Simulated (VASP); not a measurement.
AlRh:

```
Rh Al
1.0
     2.97732    0.00000    0.00000
     0.00000    2.97732    0.00000
     0.00000    0.00000    2.97732
Rh Al
1 1
Direct
  0.50000 0.50000 0.50000
  0.00000 0.00000 0.00000
```

The cell comes from a database or a generator and needn't be the stable form of this composition.

- Program: VASP 6.6.1
- Task: relaxation of cell and atoms
- Functional: PBEsol
- Dispersion: D3(BJ)
- Potentials or basis: VASP PAW PBE potentials, release 64 (Rh_pv, Al)
- Cutoff: 600 eV
- k mesh: 9 × 9 × 9
- Occupations: fermi-dirac, width 0.05 eV
- Spin: no spin polarisation

At the start: pressure -7.4 GPa; volume 13.20 Å³/atom.

Q: How do energy, volume and symmetry change on relaxing?

A: Over 3 steps the energy falls by 10.7 meV/atom and the volume is 12.75 Å³/atom (-3.4 %); space group Pm-3m (No. 221, to 0.05 Å).

The path:
| step | energy change (eV) | largest force (eV/Å) | pressure (GPa) | volume (Å³) |
| --- | --- | --- | --- | --- |
| 1 | 0.0000 | 0.0000 | -7.38 | 26.39 |
| 2 | 0.0355 | 0.0000 | 14.20 | 24.14 |
| 3 | -0.0214 | 0.0000 | -0.11 | 25.50 |

Final structure:
```
CELL_PARAMETERS angstrom
2.94356 0.00000 0.00000
0.00000 2.94356 0.00000
0.00000 0.00000 2.94356
ATOMIC_POSITIONS crystal
Rh 0.50000 0.50000 0.50000
Al 0.00000 0.00000 0.00000
```

Caveat: the PAW data sets were made with another functional, which shifts forces and pressure a little; pairwise dispersion overbinds metals, which lowers pressure and volume.

The PBEsol+D3(BJ) cell relaxation behind this (2 atoms in its input) took 9.9 s on one MPI rank of Intel Xeon 6975P-C (Granite Rapids). The command was `mpirun -np 1 vasp_std > vasp.out`. The host was shared, so the time is rough.
